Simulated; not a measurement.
The system is EuMg2Sb2.

```
Eu Sb Mg
1.0
     4.69500    0.00000    0.00000
    -2.34750    4.06599    0.00000
     0.00000    0.00000    7.72400
Eu Sb Mg
1 2 2
Direct
  0.00000 0.00000 0.00000
  0.33333 0.66667 0.25290
  0.66667 0.33333 0.74710
  0.66667 0.33333 0.36920
  0.33333 0.66667 0.63080
```

* Program: an electronic-structure code
* Task: relaxation of cell and atoms
* Functional: PBEsol
* Potentials or basis: built-in PAW
* Cutoff: 420 eV (not typed: the program's choice for these potentials)
* k mesh: 7 × 7 × 4
* Occupations: fermi-dirac, width 0.05 eV
* Spin: collinear spin, ferromagnetic start
* Starting moments: [7.0, 0.0, 0.0, 0.0, 0.0] μB

At the start: volume 29.49 Å³/atom.

Where does the relaxation end?

It ends after 5 steps and the volume is 28.33 Å³/atom (-3.9 %); space group P-3m1 (No. 164, to 0.05 Å); moment 7.00 μB per cell.

The path:
```
step  energy change (eV)  largest force (eV/Å)  volume (Å³)
   1              0.0000                0.1912       147.45
   2             -0.0379                0.1331       141.31
   3             -0.0419                0.0382       141.32
   4             -0.0422                0.0008       141.67
   5             -0.0409                0.0008       141.67
```

Final structure:
```yaml
crystal:
  lattice:
    - [4.67082, 0.00000, 0.00000]
    - [-2.33541, 4.04505, 0.00000]
    - [0.00000, 0.00000, 7.49812]
  atoms:
    - { symbol: Eu, position: [0.00000, 0.00000, 0.00000] }
    - { symbol: Sb, position: [0.33333, 0.66667, 0.24568] }
    - { symbol: Sb, position: [0.66667, 0.33333, 0.75432] }
    - { symbol: Mg, position: [0.66667, 0.33333, 0.36691] }
    - { symbol: Mg, position: [0.33333, 0.66667, 0.63309] }
```

Caveat: the plane-wave basis is chosen anew once the cell has moved, so the energies of steps on either side of that aren't comparable; a cell with one magnetic atom can't hold antiferromagnetic order, which such compounds often take; without U or exact exchange the f levels are misplaced, which can close gaps and shift moments and volumes; the PAW data sets come from PBE, with cores solved anew for the run's functional, which leaves a small shift of forces and pressure.

Run time: the PBEsol cell relaxation behind this (5 atoms in its input) needed 65 s of wall time on 2 threads of Arm Neoverse V2, with a peak memory of 0.62 GiB. Command: `dft run input.yaml --threads 2 --pin off --max-ram 5632MiB --backend cpu --events-out ev --progress --plain --runs-dir out`. The host was shared with other jobs. The program was a development build.
